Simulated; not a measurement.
# LuPd3: elastic constants

The task, for LuPd3: relax the cell, relax to small forces and stress and get the elastic tensor.

Computed with an electronic-structure code (DFT PBEsol, scalar-relativistic, plane waves, PAW, unless a step's input says otherwise).

**1. The system as given**

Symmetry: Pm-3m, No. 221, cubic system. The conventional cell has a = 4.029 Å, b = 4.029 Å, c = 4.029 Å, α = 90.00°, β = 90.00°, γ = 90.00°. Lu (site symmetry m-3m) is surrounded by 12 Pd at 2.85 Å. Around Pd (site symmetry 4/mmm) lie 4 Lu at 2.85 Å and 8 Pd at 2.85 Å.

Structure file:

```cif
data_structure
_symmetry_space_group_name_H-M 'P 1'
_symmetry_Int_Tables_number 1
_cell_length_a 4.0290
_cell_length_b 4.0290
_cell_length_c 4.0290
_cell_angle_alpha 90.000
_cell_angle_beta 90.000
_cell_angle_gamma 90.000
_cell_volume 65.40
loop_
_atom_site_label
_atom_site_type_symbol
_atom_site_fract_x
_atom_site_fract_y
_atom_site_fract_z
_atom_site_occupancy
Lu1 Lu 0.00000 0.00000 0.00000 1
Pd1 Pd 0.00000 0.50000 0.50000 1
Pd2 Pd 0.50000 0.00000 0.50000 1
Pd3 Pd 0.50000 0.50000 0.00000 1
```

Source of the structure: the Crystallography Open Database.

**2. Quick check of gap, pressure and forces**

The input, input.yaml:

```yaml
crystal:
  lattice:
    - [4.029, 0.0, 0.0]
    - [0.0, 4.029, 0.0]
    - [0.0, 0.0, 4.029]
  atoms:
    - { symbol: Lu, position: [0.0, 0.0, 0.0] }
    - { symbol: Pd, position: [0.0, 0.5, 0.5] }
    - { symbol: Pd, position: [0.5, 0.0, 0.5] }
    - { symbol: Pd, position: [0.5, 0.5, 0.0] }
basis:
  ecutwfc: 420
kpoints:
  mp_grid: { grid: [4, 4, 4] }
hamiltonian:
  xc: pbesol
scf:
  occupations: { method: gaussian, width: 0.1 }
output:
  forces: true
  stress: true
  eigenvalues: true
```

Started as:

```
> dft run input.yaml --threads 2 --pin off --max-ram 5120MiB --backend cpu --events-out ev --progress --plain --runs-dir out
```

The log of the run (excerpt; [...] marks lines left out):

```text
Warning: RAYON_NUM_THREADS=2 ignored (pool sized by the plan → 2); use --threads N
[...]
Pseudopotentials: kind: paw
Pseudopotential: Lu, paw, valence charge 25, recommended cutoff 420 eV (normal), Lu.paw
Pseudopotential: Pd, paw, valence charge 18, recommended cutoff 420 eV (normal), Pd.paw
Functional definition: PBEsol
[...]
Crystal: 4 atoms, lattice volume = 65.402 Å³
Basis set: ecut = 420 eV, 1309 PW (Γ), exchange–correlation on 54×54×54 points (8 copies of the dense FFT grid, shifted against one another)
Bands: 48, of which v1, the nominal top of the filled ones, is band 40 counted from 1 (39 counted from 0)
Symmetry: 48 space group operations
Space group: Pm-3m (ITA 221), of the structure as read, at distance tolerance 4.0e-5 Å
[...]
SCF converged after 9 iterations
Free energy (F): -35335.031978 eV
[...]
E sigma→0 (E₀):  -35335.027014 eV
Entropy (-TS):   -0.009930 eV (-2.482 meV/atom)
Fermi energy:    19.499011 eV
[...]
--- Forces (eV/Å), atoms counted from 1 ---
  atom   1  Lu     0.00000000    -0.00000000     0.00000000
  atom   2  Pd     0.00000000     0.00000000    -0.00000000
  atom   3  Pd     0.00000000    -0.00000000    -0.00000000
  atom   4  Pd    -0.00000000    -0.00000000     0.00000000
[...]
--- Stress (GPa, compression-positive) ---
       -1.093950       0.000000       0.000000
       -0.000000      -1.093950       0.000000
        0.000000       0.000000      -1.093950
  P = ⅓ Tr σ = -1.0940 GPa (-10.940 kbar)
--- Band table (eV; the first three rows and the last of 10) ---
[...]
```

Run time: 7.4 s. Hardware: 2 threads of Intel Xeon at 2.50GHz (Skylake/Cascade Lake), shared host; peak memory 0.36 GiB.

Read-out: pressure -1.1 GPa, largest force 0.00 eV/Å, gap on this mesh none (metal). The gap decides the next run's mesh: 10×10×10 points.

**3. The relaxation**

input.yaml: that of step 2 with these lines changed.

```diff
@@ -13,3 +13,3 @@
 kpoints:
-  mp_grid: { grid: [4, 4, 4] }
+  mp_grid: { grid: [10, 10, 10] }
 hamiltonian:
@@ -22 +22,6 @@
   eigenvalues: true
+relax:
+  adjacent_minimum: "off"
+  f_tol: 0.005
+  max_steps: 80
+  cell: { stress_tol: 0.05 }
```

Started as:

```
> dft run input.yaml --threads 2 --pin off --max-ram 5120MiB --backend cpu --events-out ev --progress --plain --runs-dir out
```

The log of the run:

```text
Warning: RAYON_NUM_THREADS=2 ignored (pool sized by the plan → 2); use --threads N
Engine: dft, x86_64-unknown-linux-gnu
[... 4 set-up lines as earlier in the session ...]
  exchange = pbesol_x
  correlation = pbesol_c
Crystal: 4 atoms, lattice volume = 65.402 Å³
Basis set: ecut = 420 eV, 1309 PW (Γ), exchange–correlation on 54×54×54 points (8 copies of the dense FFT grid, shifted against one another)
Bands: 48, of which v1, the nominal top of the filled ones, is band 40 counted from 1 (39 counted from 0)
[... 2 set-up lines as earlier in the session ...]
k-points: 56 of 1000
Non-local potential: Lu, projectors of the file, l = 0: 3, l = 1: 2, l = 2: 2, l = 3: 3
Non-local potential: Pd, projectors of the file, l = 0: 2, l = 1: 2, l = 2: 2, l = 3: 1
PAW form: soft (Blöchl's): semilocal exchange-correlation on the pseudo side does not see the compensation charge
PAW frozen core: Lu, regenerated for the run's functional, and the local potential with it (the file was generated under x = pbe(κ = 0.804, μ = 0.2195149727645171), c = pbe(β = 0.06672455060314922))
PAW frozen core: Pd, regenerated for the run's functional, and the local potential with it (the file was generated under x = pbe(κ = 0.804, μ = 0.2195149727645171), c = pbe(β = 0.06672455060314922))
PAW one-centre angular grid: Lu, 590 points (default); XC on 64 Gauss nodes
PAW one-centre angular grid: Pd, 590 points (default); XC on 64 Gauss nodes
Initial density: superposition of atomic densities (neutral atoms: chi_scale 0, normalization atom), corrected by the library's trained network
Initial wavefunctions: pseudopotential atomic-orbital guess
Functional: x = pbesol(κ = 0.804, μ = 0.12345679012345678), c = pbesol(β = 0.046)
SCF iter   1: F=—  HF=-35335.017796 eV  |F-HF|=—  |Δ(HF+E_count)|=         —  Δρ=9.83e-3  dr2=7.83e-2  ethr=1.77e-3  ⟨swp⟩=6.6  Hψ=11331  notcnv=0
preconditioner: auto → Kerker (q_TF=auto, 2.816 Å⁻¹)  [metal: Δε(μ)=0.027 eV  Ē_g=10.590 eV  σ=0.100 eV  W_gap=0.15  n_scr=26 (ndim 8)  ℏωp=33.4 eV  f_vac=0.000  D(μ)=2.38/eV (n_scr^D=18)]
SCF iter   2: F=—  HF=-35335.001535 eV  |F-HF|=—  |Δ(HF+E_count)|=   1.63e-2  Δρ=4.11e-3  dr2=1.71e-2  ethr=9.92e-5  ⟨swp⟩=2.2  Hψ=5416  notcnv=0  defer=11
SCF iter   3: F=—  HF=-35335.000441 eV  |F-HF|=—  |Δ(HF+E_count)|=   1.09e-3  Δρ=1.58e-3  dr2=1.54e-3  ethr=2.17e-5  ⟨swp⟩=2.1  Hψ=3899  notcnv=0  defer=11
SCF iter   4: F=—  HF=-35334.999051 eV  |F-HF|=—  |Δ(HF+E_count)|=   1.39e-3  Δρ=9.59e-4  dr2=9.94e-4  ethr=1.95e-6  ⟨swp⟩=3.1  Hψ=5545  notcnv=0  defer=15
SCF iter   5: F=—  HF=-35334.998750 eV  |F-HF|=—  |Δ(HF+E_count)|=   3.01e-4  Δρ=4.67e-4  dr2=1.45e-4  ethr=1.26e-6  ⟨swp⟩=2.0  Hψ=4382  notcnv=0  defer=15
SCF iter   6: F=—  HF=-35334.998725 eV  |F-HF|=—  |Δ(HF+E_count)|=   2.46e-5  Δρ=1.25e-4  dr2=1.22e-5  ethr=1.83e-7  ⟨swp⟩=2.0  Hψ=4599  notcnv=0  defer=15
SCF iter   7: F=—  HF=-35334.998739 eV  |F-HF|=—  |Δ(HF+E_count)|=   1.40e-5  Δρ=4.12e-5  dr2=5.77e-7  ethr=1.54e-8  ⟨swp⟩=2.2  Hψ=4949  notcnv=0  defer=15
SCF iter   8: F=-35334.998739 eV  HF=-35334.998739 eV  |F-HF|=4.71e-8  |Δ(HF+E_count)|=   2.91e-7  Δρ=1.17e-5  dr2=5.87e-8  ethr=1.27e-10  ⟨swp⟩=11.8  Hψ=16327  notcnv=0
SCF 1 converged in 8 iterations: F = -35334.998739 eV  dr2 = 5.87e-8
relax step   1: F+E_penalty+E_count = -35334.99873900 eV  Δ(F+E_penalty+E_count) = +0.000e0 eV  max|allowed force component| = 3.077e-29 eV/Å  Δτ_max = 0.0000 Å  P = -1.271 GPa  Ω = 65.402 Å³  (8 SCF iters, dr2 threshold 1.00e-7 eV, accepted)
Crystal: 4 atoms, lattice volume = 64.114 Å³
Basis set: ecut = 420 eV, 1237 PW (Γ), exchange–correlation on 54×54×54 points (8 copies of the dense FFT grid, shifted against one another)
Initial density: handed on by an earlier stage of this run
Initial wavefunctions: those handed on with the density
iter 1 solved again at ethr=6.09e-5 eV; its pass at ethr=3.10e-3 eV (dr2=4.81e-2 eV) is discarded
SCF iter   1: F=—  HF=-35335.005732 eV  |F-HF|=—  |Δ(HF+E_count)|=         —  Δρ=6.17e-3  dr2=4.50e-2  ethr=6.09e-5  ⟨swp⟩=2.0  Hψ=13525  notcnv=0
preconditioner: auto → Kerker (q_TF=auto, 2.825 Å⁻¹)  [metal: Δε(μ)=0.022 eV  Ē_g=10.732 eV  σ=0.100 eV  W_gap=0.12  n_scr=26 (ndim 8)  ℏωp=33.8 eV  f_vac=0.000  D(μ)=2.25/eV (n_scr^D=18)]
SCF iter   2: F=—  HF=-35335.000163 eV  |F-HF|=—  |Δ(HF+E_count)|=   5.57e-3  Δρ=3.40e-3  dr2=1.65e-2  ethr=5.70e-5  ⟨swp⟩=1.1  Hψ=2732  notcnv=0
SCF iter   3: F=—  HF=-35334.997557 eV  |F-HF|=—  |Δ(HF+E_count)|=   2.61e-3  Δρ=1.17e-3  dr2=1.19e-3  ethr=2.09e-5  ⟨swp⟩=2.0  Hψ=3890  notcnv=0
SCF iter   4: F=—  HF=-35334.997461 eV  |F-HF|=—  |Δ(HF+E_count)|=   9.61e-5  Δρ=8.54e-4  dr2=3.80e-4  ethr=1.51e-6  ⟨swp⟩=3.0  Hψ=5233  notcnv=0
SCF iter   5: F=—  HF=-35334.997129 eV  |F-HF|=—  |Δ(HF+E_count)|=   3.32e-4  Δρ=6.26e-4  dr2=2.39e-4  ethr=4.81e-7  ⟨swp⟩=3.2  Hψ=5906  notcnv=0
SCF iter   6: F=—  HF=-35334.997093 eV  |F-HF|=—  |Δ(HF+E_count)|=   3.62e-5  Δρ=4.47e-4  dr2=1.16e-4  ethr=3.03e-7  ⟨swp⟩=2.5  Hψ=5053  notcnv=0
SCF iter   7: F=—  HF=-35334.997071 eV  |F-HF|=—  |Δ(HF+E_count)|=   2.18e-5  Δρ=2.01e-4  dr2=2.38e-5  ethr=1.47e-7  ⟨swp⟩=2.0  Hψ=4032  notcnv=0
SCF iter   8: F=—  HF=-35334.997066 eV  |F-HF|=—  |Δ(HF+E_count)|=   4.77e-6  Δρ=3.93e-5  dr2=9.41e-7  ethr=3.01e-8  ⟨swp⟩=2.1  Hψ=4380  notcnv=0
SCF iter   9: F=-35334.997066 eV  HF=-35334.997066 eV  |F-HF|=2.66e-8  |Δ(HF+E_count)|=   3.60e-7  Δρ=6.51e-6  dr2=2.99e-8  ethr=5.06e-10  ⟨swp⟩=10.4  Hψ=15516  notcnv=0
SCF 2 converged in 9 iterations: F = -35334.997066 eV  dr2 = 2.99e-8
relax step   2: F+E_penalty+E_count = -35334.99706577 eV  Δ(F+E_penalty+E_count) = +1.673e-3 eV  max|allowed force component| = 6.114e-30 eV/Å  Δτ_max = 0.0000 Å  P = +1.870 GPa  Ω = 64.114 Å³  energy of the carried Pulay correction = +4.835e-4 eV  (9 SCF iters, dr2 threshold 4.00e-7 eV, rejected (line search))
Crystal: 4 atoms, lattice volume = 64.875 Å³
iter 1 solved again at ethr=1.90e-5 eV; its pass at ethr=3.10e-3 eV (dr2=1.50e-2 eV) is discarded
SCF iter   1: F=—  HF=-35335.004144 eV  |F-HF|=—  |Δ(HF+E_count)|=         —  Δρ=3.55e-3  dr2=1.53e-2  ethr=1.90e-5  ⟨swp⟩=2.0  Hψ=12944  notcnv=0
preconditioner: auto → Kerker (q_TF=auto, 2.819 Å⁻¹)  [metal: Δε(μ)=0.026 eV  Ē_g=10.664 eV  σ=0.100 eV  W_gap=0.15  n_scr=26 (ndim 8)  ℏωp=33.6 eV  f_vac=0.000  D(μ)=1.70/eV (n_scr^D=6)]
SCF iter   2: F=—  HF=-35335.002180 eV  |F-HF|=—  |Δ(HF+E_count)|=   1.96e-3  Δρ=1.96e-3  dr2=5.65e-3  ethr=1.90e-5  ⟨swp⟩=1.0  Hψ=2690  notcnv=0
SCF iter   3: F=—  HF=-35335.001251 eV  |F-HF|=—  |Δ(HF+E_count)|=   9.29e-4  Δρ=7.03e-4  dr2=4.03e-4  ethr=7.16e-6  ⟨swp⟩=2.0  Hψ=3860  notcnv=0
SCF iter   4: F=—  HF=-35335.001221 eV  |F-HF|=—  |Δ(HF+E_count)|=   2.94e-5  Δρ=4.98e-4  dr2=1.31e-4  ethr=5.11e-7  ⟨swp⟩=3.0  Hψ=5257  notcnv=0
SCF iter   5: F=—  HF=-35335.001105 eV  |F-HF|=—  |Δ(HF+E_count)|=   1.17e-4  Δρ=3.70e-4  dr2=8.98e-5  ethr=1.66e-7  ⟨swp⟩=3.0  Hψ=5254  notcnv=0
SCF iter   6: F=—  HF=-35335.001110 eV  |F-HF|=—  |Δ(HF+E_count)|=   4.91e-6  Δρ=3.34e-4  dr2=7.00e-5  ethr=1.14e-7  ⟨swp⟩=2.2  Hψ=4842  notcnv=0
SCF iter   7: F=—  HF=-35335.001101 eV  |F-HF|=—  |Δ(HF+E_count)|=   8.10e-6  Δρ=1.53e-4  dr2=1.48e-5  ethr=8.86e-8  ⟨swp⟩=2.1  Hψ=4053  notcnv=0
SCF iter   8: F=—  HF=-35335.001096 eV  |F-HF|=—  |Δ(HF+E_count)|=   5.07e-6  Δρ=3.75e-5  dr2=8.87e-7  ethr=1.87e-8  ⟨swp⟩=2.3  Hψ=4442  notcnv=0
SCF iter   9: F=—  HF=-35335.001095 eV  |F-HF|=—  |Δ(HF+E_count)|=   1.57e-6  Δρ=3.27e-6  dr2=8.42e-9  ethr=1.12e-9  ⟨swp⟩=2.1  Hψ=4828  notcnv=0
SCF iter  10: F=—  HF=-35335.001095 eV  |F-HF|=—  |Δ(HF+E_count)|=   1.82e-9  Δρ=6.21e-7  dr2=3.52e-10  ethr=1.07e-11  ⟨swp⟩=2.8  Hψ=5503  notcnv=0
SCF iter  11: F=-35335.001095 eV  HF=-35335.001095 eV  |F-HF|=0.00e0  |Δ(HF+E_count)|=  7.28e-11  Δρ=1.38e-7  dr2=1.29e-11  ethr=1.00e-12  ⟨swp⟩=5.9  Hψ=16439  notcnv=0
SCF 3 converged in 11 iterations: F = -35335.001095 eV  dr2 = 1.29e-11
relax step   3: F+E_penalty+E_count = -35335.00109483 eV  Δ(F+E_penalty+E_count) = -2.356e-3 eV  max|allowed force component| = 7.445e-30 eV/Å  Δτ_max = 0.0000 Å  P = -0.030 GPa  Ω = 64.875 Å³  energy of the carried Pulay correction = +1.968e-4 eV  (11 SCF iters, accepted)
Initial wavefunctions: pseudopotential atomic-orbital guess (no wavefunctions were taken with the density)
iter 1 solved again at ethr=2.66e-8 eV; its pass at ethr=3.10e-3 eV (dr2=2.10e-5 eV) is discarded
SCF iter   1: F=—  HF=-35335.000888 eV  |F-HF|=—  |Δ(HF+E_count)|=         —  Δρ=1.20e-5  dr2=1.51e-8  ethr=2.66e-8  ⟨swp⟩=5.0  Hψ=23133  notcnv=0
preconditioner: auto → Kerker (q_TF=auto, 2.819 Å⁻¹)  [metal: Δε(μ)=0.035 eV  Ē_g=10.670 eV  σ=0.100 eV  W_gap=0.19  n_scr=26 (ndim 8)  ℏωp=33.6 eV  f_vac=0.000  D(μ)=1.86/eV (n_scr^D=18)]
SCF iter   2: F=—  HF=-35335.000897 eV  |F-HF|=—  |Δ(HF+E_count)|=   8.97e-6  Δρ=8.14e-6  dr2=1.48e-8  ethr=1.91e-11  ⟨swp⟩=3.6  Hψ=7342  notcnv=0
SCF iter   3: F=—  HF=-35335.000897 eV  |F-HF|=—  |Δ(HF+E_count)|=   2.88e-9  Δρ=4.43e-6  dr2=2.53e-9  ethr=1.87e-11  ⟨swp⟩=3.0  Hψ=4720  notcnv=0
SCF iter   4: F=—  HF=-35335.000897 eV  |F-HF|=—  |Δ(HF+E_count)|=  2.18e-11  Δρ=1.92e-6  dr2=4.86e-10  ethr=3.21e-12  ⟨swp⟩=2.0  Hψ=4345  notcnv=0
iter 5 did not close the SCF: its close was put off for the readings that it lacked (scf_convergence_deferred on its scf_iter line)
SCF iter   5: F=-35335.000897 eV  HF=-35335.000897 eV  |F-HF|=2.91e-11  |Δ(HF+E_count)|=  1.02e-10  Δρ=5.13e-7  dr2=3.27e-11  ethr=1.00e-12  ⟨swp⟩=2.1  Hψ=4369  notcnv=0
SCF iter   6: F=-35335.000897 eV  HF=-35335.000897 eV  |F-HF|=0.00e0  |Δ(HF+E_count)|=  4.37e-11  Δρ=1.40e-7  dr2=2.50e-12  ethr=1.00e-12  ⟨swp⟩=6.0  Hψ=14348  notcnv=0
SCF 4 converged in 6 iterations: F = -35335.000897 eV  dr2 = 2.50e-12
relax step   4: F+E_penalty+E_count = -35335.00089690 eV  Δ(F+E_penalty+E_count) = +1.979e-4 eV  max|allowed force component| = 9.729e-30 eV/Å  Δτ_max = 0.0000 Å  P = -0.028 GPa  Ω = 64.875 Å³  stress off target by 2.79e-2 GPa  SCF on the basis re-selected at this cell (its energy is not comparable with the rows above)  (6 SCF iters)
basis re-selected at this cell: Δ(F+E_penalty+E_count) = +1.979e-4 eV, ΔP = +0.002 GPa vs the last step (what re-selecting the basis moved, of the pressure what is left beyond the Pulay correction that the steps carried, after the strain that the cell walked since its last selection, with what the two solves' SCF thresholds leave and, on support functions, any second-order correction that the steps lacked; it is no measure of the basis error at this ecutwfc). This SCF's stress stands 2.79e-2 GPa from its target on what of the cell is left free (relax.cell.stress_tol is 5.00e-2 GPa) and its largest allowed force component is 9.73e-30 eV/Å (relax.f_tol is 5.00e-3 eV/Å): within both
SCF converged after 6 iterations
Free energy (F): -35335.000897 eV
Harris-Foulkes:  -35335.000897 eV  (|F-HF|=0.00e0)
Internal energy: -35334.991577 eV  (E = F + TS)
E sigma→0 (E₀):  -35334.996237 eV
Entropy (-TS):   -0.009320 eV (-2.330 meV/atom)
Fermi energy:    19.539873 eV
--- Per-component energies (eV) ---
  E_band       = -258.608550
  E_kinetic    = 1969.211527
  E_local      = -11160.766137  (includes V_loc(G=0)·N_el)
  E_nonlocal   = 1239.339722
  E_hartree    = 4616.949422
  E_xc         = -723.382716
  E_vxc        = -896.127847  (∫ρ·V_xc dr)
  E_paw        = -18312.055855  (= ΣΔE_a)
  E_vpaw       = -644.165201  (= ΣTr[D̂ρ^β])
  E_aug_tail   = 0.000561  (compensation charges beyond the density's cutoff)
  E_ewald      = -12966.387841
  E_core_change = 2.099740  (= ΣΔE_core)
  E_smearing   = -0.009320  (= −TS)
  E_closure    = -0.000000  (closes the sum)
  Σ components = -35335.000897   (vs F -35335.000897, Δ=0.00e0)
--- Forces (eV/Å), atoms counted from 1 ---
  atom   1  Lu    -0.00000000    -0.00000000    -0.00000000
  atom   2  Pd     0.00000000     0.00000000    -0.00000000
  atom   3  Pd    -0.00000000    -0.00000000    -0.00000000
  atom   4  Pd     0.00000000     0.00000000     0.00000000
  max |Σ_I F_I| component: 1.16e-29 eV/Å
--- Stress (GPa, compression-positive) ---
       -0.027874       0.000000       0.000000
        0.000000      -0.027874      -0.000000
        0.000000      -0.000000      -0.027874
  P = ⅓ Tr σ = -0.0279 GPa (-0.279 kbar)
--- Band table (eV; the first three rows and the last of 56) ---
  k-point 0: bands = ["-64.3584", "-64.3226", "-64.3226", "-35.5577", "-30.2070", "-30.2070", "-30.2070", "-30.1254", "-30.1254", "-30.1254", "-29.9583", "-29.9583", "-29.9583", "-6.3078", "-6.3078", "-6.3078", "12.5868", "14.6225", "14.6225", "14.7262", "15.0456", "15.0456", "15.0456", "15.6621", "15.6621", "15.6621", "15.6743", "15.6743", "15.6743", "15.6786", "17.2527", "17.2527", "17.2527", "18.5958", "18.5958", "19.1634", "19.6155", "19.6155", "19.6155", "23.1054", "23.1054", "23.1054", "23.6824", "23.6824", "26.2691", "26.2691", "26.2691", "30.8128"]
  k-point 1: bands = ["-64.3577", "-64.3234", "-64.3226", "-35.5578", "-30.2045", "-30.2045", "-30.2030", "-30.1261", "-30.1261", "-30.1256", "-29.9624", "-29.9601", "-29.9601", "-6.3168", "-6.3088", "-6.3088", "12.7164", "14.6802", "14.7043", "14.7896", "15.0767", "15.1095", "15.1095", "15.6587", "15.6587", "15.6615", "15.6782", "15.6782", "15.6812", "15.6873", "17.2001", "17.2936", "17.2936", "18.5299", "18.6066", "19.0958", "19.3909", "19.3909", "19.6158", "22.2159", "23.1157", "23.1157", "23.6085", "24.1633", "26.2355", "26.3120", "26.3120", "30.2816"]
  k-point 2: bands = ["-64.3554", "-64.3256", "-64.3226", "-35.5582", "-30.1973", "-30.1973", "-30.1916", "-30.1285", "-30.1285", "-30.1261", "-29.9737", "-29.9650", "-29.9650", "-6.3403", "-6.3115", "-6.3115", "13.0925", "14.8272", "14.9365", "14.9683", "15.1606", "15.2899", "15.2899", "15.6504", "15.6504", "15.6613", "15.6986", "15.6986", "15.7054", "15.7193", "17.0510", "17.3994", "17.3994", "18.3453", "18.6280", "18.8546", "18.8546", "18.9037", "19.6163", "20.8937", "22.9770", "22.9770", "23.4078", "24.4269", "26.1514", "26.6344", "26.6344", "29.3908"]
  k-point 55: bands = ["-64.3344", "-64.3344", "-64.3344", "-35.5545", "-30.2299", "-30.2299", "-30.2299", "-30.1791", "-30.0556", "-30.0556", "-30.0556", "-29.9263", "-29.9263", "-6.3560", "-6.3560", "-6.3560", "14.6881", "14.7799", "14.7799", "14.7799", "15.6496", "15.6658", "15.6658", "15.6658", "15.6774", "15.6774", "15.6774", "16.6621", "16.6621", "16.6621", "17.3693", "17.3693", "17.3693", "17.6161", "17.6161", "19.2796", "19.2796", "19.2796", "20.3576", "21.1160", "21.1160", "21.1160", "22.6115", "22.6115", "22.6115", "25.9270", "25.9270", "28.1905"]
--- Relaxed structure (3 steps of the walk, 2 accepted, 1 SCFs on fresh bases) ---
  F+E_penalty+E_count = -35335.00089690 eV   max|allowed force component| = 9.729e-30 eV/Å   (the final SCF, on the basis selected at the relaxed cell)
  cell:  # Å, volume = 64.8746 Å³
    - [4.018139453577397, 6.419766481290786e-35, -3.209883240645393e-35]
    - [6.419766481290786e-35, 4.018139453577397, 1.6049416203226965e-35]
    - [6.419766481290786e-35, 0.0, 4.018139453577397]
  atoms:
    - { symbol: Lu, position: [-4.964571445290138e-47, -3.3965141016808245e-48, -1.6982570508404123e-48] }
    - { symbol: Pd, position: [-2.541799239297678e-48, 0.5, 0.5] }
    - { symbol: Pd, position: [0.5, 1.133252237079091e-48, 0.5] }
    - { symbol: Pd, position: [0.5, 0.5, 1.924390591266381e-48] }
```

It took 1.9 min on 2 threads of Intel Xeon at 2.50GHz (Skylake/Cascade Lake), shared host; peak memory 0.48 GiB.

The steps of the relaxation:

| step | E - E(step 1) (eV/cell) | largest force component (eV/Å) | pressure (GPa) | volume (Å³) |
| --- | --- | --- | --- | --- |
| 1 | 0.0000 | 0.0000 | -1.27 | 65.40 |
| 2 | 0.0017 | 0.0000 | 1.87 | 64.11 |
| 3 | -0.0024 | 0.0000 | -0.03 | 64.87 |
| 4 | -0.0022 | 0.0000 | -0.03 | 64.87 |

Step 1 is the start. Step 4 repeats the geometry before it on a plane-wave basis chosen anew for that cell, so its energy need not be comparable with the rows above. Step 2 was tried and not accepted.

|  | before | after | change |
| --- | --- | --- | --- |
| a (Å) | 4.029 | 4.018 | -0.3 % |
| b (Å) | 4.029 | 4.018 | -0.3 % |
| c (Å) | 4.029 | 4.018 | -0.3 % |
| volume (Å³/atom) | 16.35 | 16.22 | -0.8 % |
| shortest distance (Å) | 2.849 | 2.841 | -0.3 % |
| space group (0.01 Å) | Pm-3m | Pm-3m | same |

Forces and stress were held to the start's 48 operations: a distortion of lower symmetry was not tested.

[end of part 1 of 3]
